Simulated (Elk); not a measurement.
## Band table of HfH$_{2}$

```
cell (Å)
  -1.7390 1.7390 2.1805
  1.7390 -1.7390 2.1805
  1.7390 1.7390 -2.1805
atom  nuclear charge  fractional position
  1  72.00  0.0000 0.0000 0.0000
  2  1.00  0.7500 0.2500 0.5000
  3  1.00  0.2500 0.7500 0.5000
```

The cell is entry 2310961 of the Crystallography Open Database, unrelaxed.

Level of theory: DFT with PBE, scalar-relativistic, in Elk 11.2.3 (with local patches); a Γ-centred 13×13×13 k mesh, Fermi–Dirac smearing of 0.054 eV, R·Kmax = 7.5, lmax = 8, sphere radii Hf 2.45, H 1.22 bohr, no spin polarisation. all-electron APW+lo with Dirac cores.

Spin–orbit coupling is left out of the bands (the Dirac cores keep it), which matters for the heavy atoms. Elk's basis wasn't converged run by run.

Path points, in fractions of the reciprocal vectors: Γ (0.000, 0.000, 0.000), X (0.000, 0.000, 0.500), P (0.250, 0.250, 0.250), N (0.000, 0.500, 0.000), M (0.500, 0.500, -0.500), S (0.409, 0.591, -0.409), S0 (-0.409, 0.409, 0.409). The distance column jumps between branches of the path. Levels in eV from the Fermi level; bands 5 to 19, counted from the lowest band of the run. The gap is zero.

```
# k(1/Å) point b5 b6 b7 b8 b9 b10 b11 b12 b13 b14 b15 b16 b17 b18 b19
0.000 Γ -12.61 -12.50 -12.50 -12.49 -12.47 -12.47 -12.44 -11.32 -1.33 -0.48 -0.48 0.33 1.83 3.17 11.21
0.170 - -12.60 -12.50 -12.50 -12.49 -12.47 -12.47 -12.44 -11.16 -2.36 -0.35 0.40 0.71 1.67 3.06 10.42
0.341 - -12.59 -12.50 -12.50 -12.49 -12.48 -12.48 -12.45 -10.72 -3.55 0.03 0.62 1.03 2.38 3.03 9.93
0.511 - -12.57 -12.50 -12.49 -12.49 -12.48 -12.48 -12.46 -10.00 -4.57 0.01 0.66 1.00 3.25 4.18 9.69
0.681 - -12.55 -12.51 -12.49 -12.49 -12.49 -12.48 -12.47 -9.08 -5.40 -1.11 1.53 1.53 3.59 6.03 9.25
0.852 - -12.53 -12.51 -12.50 -12.49 -12.49 -12.48 -12.47 -8.02 -6.04 -2.19 2.22 2.59 3.92 7.84 8.39
1.022 - -12.51 -12.51 -12.50 -12.49 -12.49 -12.48 -12.47 -6.93 -6.47 -3.18 3.04 3.82 4.11 7.57 7.70
1.192 - -12.52 -12.50 -12.50 -12.49 -12.49 -12.47 -12.47 -6.68 -6.01 -3.98 3.80 4.14 5.00 6.57 7.15
1.277 X -12.52 -12.50 -12.50 -12.49 -12.49 -12.47 -12.47 -6.71 -5.84 -4.14 3.94 4.14 5.26 6.37 7.10
1.357 - -12.52 -12.50 -12.50 -12.49 -12.49 -12.47 -12.47 -6.71 -5.85 -4.11 3.94 4.13 5.28 6.38 6.50
1.518 - -12.52 -12.50 -12.50 -12.49 -12.49 -12.48 -12.48 -6.67 -5.91 -3.84 3.87 3.95 5.19 5.38 6.44
1.678 - -12.51 -12.50 -12.50 -12.49 -12.49 -12.48 -12.48 -6.59 -6.03 -3.35 2.84 3.96 4.74 5.57 6.45
1.838 - -12.51 -12.50 -12.50 -12.49 -12.49 -12.48 -12.48 -6.47 -6.18 -2.77 1.70 3.97 4.71 5.83 6.34
1.998 P -12.51 -12.51 -12.50 -12.49 -12.48 -12.48 -12.48 -6.33 -6.33 -2.47 1.19 3.98 4.72 6.11 6.11
2.162 - -12.51 -12.51 -12.50 -12.49 -12.49 -12.48 -12.48 -6.54 -6.26 -2.37 1.34 3.68 4.57 5.96 6.77
2.326 - -12.52 -12.51 -12.51 -12.49 -12.48 -12.47 -12.47 -7.06 -6.05 -2.11 1.47 3.45 4.54 5.58 7.87
2.491 - -12.54 -12.51 -12.51 -12.49 -12.48 -12.47 -12.47 -7.65 -5.76 -1.70 1.17 3.69 4.85 5.13 7.16
2.655 - -12.55 -12.51 -12.51 -12.49 -12.47 -12.47 -12.46 -8.14 -5.48 -1.23 0.79 3.79 4.75 5.60 5.78
2.819 - -12.55 -12.51 -12.51 -12.49 -12.47 -12.47 -12.46 -8.42 -5.31 -0.88 0.58 3.79 4.54 4.93 6.22
2.901 N -12.55 -12.51 -12.51 -12.49 -12.47 -12.47 -12.46 -8.45 -5.28 -0.83 0.55 3.79 4.51 4.81 6.31
2.984 - -12.55 -12.51 -12.51 -12.49 -12.47 -12.47 -12.46 -8.48 -5.30 -0.81 0.56 3.74 4.54 4.70 6.41
3.149 - -12.56 -12.51 -12.50 -12.50 -12.47 -12.47 -12.46 -8.69 -5.36 -0.71 0.63 3.38 4.00 4.77 7.23
3.314 - -12.56 -12.51 -12.50 -12.50 -12.48 -12.47 -12.46 -9.17 -5.21 -0.52 0.70 2.89 3.08 5.00 8.43
3.479 - -12.57 -12.51 -12.49 -12.49 -12.48 -12.48 -12.45 -9.83 -4.71 -0.33 0.65 2.29 2.60 4.64 8.26
3.644 - -12.59 -12.51 -12.49 -12.49 -12.48 -12.48 -12.45 -10.49 -3.91 -0.26 0.42 1.85 2.61 3.44 8.71
3.809 - -12.60 -12.50 -12.50 -12.49 -12.47 -12.47 -12.45 -11.01 -2.86 -0.35 0.12 1.75 1.76 2.98 9.72
3.974 - -12.61 -12.50 -12.50 -12.49 -12.47 -12.47 -12.44 -11.28 -1.68 -0.47 -0.25 0.51 1.82 3.15 10.86
4.056 Γ -12.61 -12.50 -12.50 -12.49 -12.47 -12.47 -12.44 -11.32 -1.33 -0.48 -0.48 0.33 1.83 3.17 11.21
4.141 - -12.61 -12.50 -12.50 -12.49 -12.47 -12.47 -12.44 -11.28 -1.64 -0.47 -0.47 0.67 1.85 3.16 10.93
4.311 - -12.60 -12.50 -12.50 -12.50 -12.47 -12.47 -12.45 -10.99 -2.88 -0.34 -0.34 1.99 2.20 2.98 9.66
4.480 - -12.59 -12.50 -12.49 -12.49 -12.48 -12.48 -12.46 -10.43 -4.11 -0.09 -0.09 2.27 2.45 3.98 8.78
4.650 - -12.57 -12.51 -12.49 -12.49 -12.48 -12.48 -12.47 -9.64 -5.19 0.32 0.32 1.47 2.65 5.85 8.73
4.819 - -12.55 -12.51 -12.49 -12.49 -12.48 -12.48 -12.48 -8.66 -6.10 0.26 0.90 0.90 3.12 7.70 9.35
4.989 - -12.53 -12.52 -12.50 -12.50 -12.49 -12.47 -12.47 -7.55 -6.82 -0.95 1.65 1.65 3.62 9.41 9.99
5.158 - -12.52 -12.51 -12.50 -12.50 -12.50 -12.47 -12.47 -7.34 -6.39 -2.05 2.60 2.60 4.08 8.34 8.34
5.328 - -12.52 -12.51 -12.51 -12.51 -12.49 -12.46 -12.46 -7.66 -5.26 -3.06 3.71 3.71 4.42 6.70 6.70
5.497 M -12.52 -12.51 -12.51 -12.51 -12.49 -12.46 -12.46 -7.76 -4.45 -3.82 4.54 4.68 4.68 5.55 5.55
5.629 - -12.52 -12.51 -12.51 -12.51 -12.49 -12.46 -12.46 -7.72 -4.51 -3.74 3.93 4.58 4.84 5.00 6.27
5.760 - -12.51 -12.51 -12.51 -12.50 -12.49 -12.47 -12.46 -7.61 -4.69 -3.50 3.10 4.07 4.30 5.31 7.43
5.826 S -12.51 -12.51 -12.50 -12.50 -12.49 -12.47 -12.46 -7.55 -4.80 -3.33 2.72 3.63 4.10 5.64 8.05
7.669 S0 -12.51 -12.51 -12.50 -12.50 -12.49 -12.47 -12.46 -7.55 -4.80 -3.33 2.72 3.63 4.10 5.64 8.05
7.843 - -12.52 -12.51 -12.50 -12.50 -12.49 -12.48 -12.46 -7.44 -5.11 -2.78 1.86 2.87 3.44 6.71 8.62
8.017 - -12.52 -12.52 -12.49 -12.49 -12.49 -12.49 -12.47 -7.57 -5.32 -2.19 1.25 2.68 2.93 7.56 7.82
8.190 - -12.53 -12.52 -12.50 -12.49 -12.49 -12.48 -12.47 -8.04 -5.36 -1.59 0.90 1.90 3.76 6.49 8.22
8.364 - -12.55 -12.51 -12.50 -12.49 -12.49 -12.47 -12.47 -8.78 -5.16 -0.89 0.80 1.17 4.01 6.75 7.15
8.538 - -12.57 -12.51 -12.49 -12.49 -12.49 -12.48 -12.46 -9.61 -4.70 -0.16 0.55 0.92 3.29 5.37 8.42
8.712 - -12.58 -12.51 -12.49 -12.49 -12.49 -12.47 -12.45 -10.38 -3.96 0.05 0.37 1.21 2.82 3.47 9.39
8.886 - -12.60 -12.50 -12.50 -12.49 -12.48 -12.47 -12.45 -10.97 -2.95 -0.29 0.45 1.56 1.63 2.90 9.94
9.060 - -12.61 -12.50 -12.50 -12.49 -12.47 -12.47 -12.44 -11.28 -1.75 -0.46 -0.01 0.35 1.80 3.13 10.81
9.147 Γ -12.61 -12.50 -12.50 -12.49 -12.47 -12.47 -12.44 -11.32 -1.33 -0.48 -0.48 0.33 1.83 3.17 11.21
```

The Elk run behind this (3 atoms in its input) took 2.9 min on one thread of Arm Neoverse V1. The command was `OMP_NUM_THREADS=1 elk`. The host was shared with other jobs, which can slow a run.
